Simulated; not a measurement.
RbCl: elastic constants from stress and strain

```
CELL_PARAMETERS angstrom
3.74200 0.00000 0.00000
0.00000 3.74200 0.00000
0.00000 0.00000 3.74200
ATOMIC_POSITIONS crystal
Rb 0.00000 0.00000 0.00000
Cl 0.50000 0.50000 0.50000
```

Atom numbers follow the list: Rb1, Cl2.

The conventional cell has a = 3.742 Å, b = 3.742 Å, c = 3.742 Å, α = 90.00°, β = 90.00°, γ = 90.00°. Rb (atom 1) has 8 Cl at 3.24 Å as nearest neighbours. Cl (atom 2) is surrounded by 8 Rb at 3.24 Å.

The geometry is COD entry 1011313, unchecked; take it as a test cell.

Theory: DFT, PBE, all-electron LAPW, scalar-relativistic.

Numerical set-up: a Γ-centred 7×7×7 k mesh, Fermi–Dirac smearing of 0.02 eV, basis error target 0.25 meV/atom, no spin polarisation.

The unstrained cell is at 5.46 GPa. Large strains and very small stresses are left out. Each strain is applied once, with fractional coordinates held (clamped ions), and σ below is the change of stress, positive in tension. One finite strain gives stress–strain coefficients at this pressure with an error of the order of the strain times third-order constants, a few per cent for each per cent of strain.

(1) Estimate the stiffness probed by this change, and the stress that it gives: x and y strained by +1.5 %, z held.

(2) What do those two numbers (x and y strained by +1.5 %, z held) give for C11, and is the cell stable to tetragonal shear?

Answers

(1) σxx = 1.34 GPa, σzz = 0.74 GPa and εxx = εyy = 0.0150, so C12 = σzz/(2εxx) = 25 GPa and C11 + C12 = σxx/εxx = 89 GPa.

(2) C11 = 89 − 25 = 64 GPa and C11 − C12 = 39 GPa: positive, so stable to it.

Time and hardware: of two timed runs behind this (inputs of 2 atoms), the shorter took 7.9 s of wall time and the longer 8 s, on one thread of Arm Neoverse V2 (where recorded). Launch command of the longer: `dft run input.yaml --threads 1 --pin off --max-ram 2048MiB --backend cpu --events-out ev --progress --plain --runs-dir out`. Some hosts were shared, so the times are rough. The program was a development build.
